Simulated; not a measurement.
Structure relaxation of HgC₄F₆

These are results of DFT PBE, scalar-relativistic, plane waves, PAW, not measurements. Cutoff 420 eV, Γ-centred k mesh, Gaussian smearing, no spin polarisation in the final step.

The start is a database structure of HgC₄F₆, space group P-1 (No. 2).

```xyz
11
Lattice="4.9560 0.0000 0.0000 -1.6915 5.4778 0.0000 -2.1154 -2.3366 5.5631" Properties=species:S:1:pos:R:3 pbc="T T T"
Hg    0.0000    0.0000    0.0000
C    -0.8875   -1.1730    4.5011
C     2.0366    4.3141    1.0620
C    -1.1560    0.0522    4.1011
C     2.3051    3.0889    1.4620
F     0.3274   -1.6696    4.1406
F     0.8217    4.8107    1.4225
F    -0.3609    0.8064    3.4324
F     1.5100    2.3348    2.1307
F    -2.2933    0.6833    4.3554
F     3.4424    2.4578    1.2078
```

Steps on the 4×4×4 mesh (11 atoms). 11 of 12 steps are shown, and the free energy counts from the last. Trial steps that were taken back and renewals of the plane-wave basis can be among the rows.

```csv
step,ΔF (meV/atom),V (Å³/atom),P (GPa),largest force component (eV/Å)
1,41.7,13.73,8.06,1.312
2,21.7,15.41,1.10,0.600
3,18.4,15.19,0.46,0.273
4,17.8,15.15,0.01,0.086
6,8.2,15.18,1.00,0.025
7,7.6,15.79,0.59,0.025
8,10.7,16.60,0.09,0.032
9,1.8,16.60,0.42,0.032
10,3.1,17.21,0.24,0.039
11,5.4,17.71,0.04,0.029
12,0.0,17.71,0.15,0.028
```

A final relaxation ran on a 6×4×4 mesh. The relaxed crystal, P-1 (No. 2):

```cif
data_structure
_symmetry_space_group_name_H-M 'P-1'
_symmetry_Int_Tables_number 2
_cell_length_a 5.3747
_cell_length_b 6.2971
_cell_length_c 7.1435
_cell_angle_alpha 100.486
_cell_angle_beta 109.494
_cell_angle_gamma 108.364
_cell_volume 204.86
loop_
_atom_site_label
_atom_site_type_symbol
_atom_site_symmetry_multiplicity
_atom_site_Wyckoff_symbol
_atom_site_fract_x
_atom_site_fract_y
_atom_site_fract_z
_atom_site_occupancy
Hg1 Hg 1 a 0.00000 0.00000 0.00000 1
C1 C 2 i 0.20082 0.13414 0.81976 1
C2 C 2 i 0.17864 0.31122 0.74608 1
F1 F 2 i 0.37125 0.03372 0.76841 1
F2 F 2 i 0.30727 0.39654 0.63003 1
F3 F 2 i 0.01991 0.42531 0.78166 1
```

| Quantity | Value |
| --- | --- |
| Volume per atom | 18.6 Å³ |
| Density | 2.9 g/cm³ |
| Energy over the elements | -0.824 eV/atom |
| Gap on the 6×4×4 mesh | 3.60 eV |

Energies over the elements count from the elements' standard structures at the same level (F₂ as a molecule), with no empirical corrections.

The final run used a 6×4×4 mesh on its 11-atom cell and 0.02 eV smearing. No dispersion correction is applied, so the spacing between layers, chains or molecules is poorly fixed, and with it the volume and density. Spin–orbit coupling is left out.

Symmetry constrained the relaxation, so the result can be a saddle point.

Cost: 3 runs of about 14 core-minutes in all, on Intel Xeon Platinum 8259CL (Skylake/Cascade Lake) (shared hosts).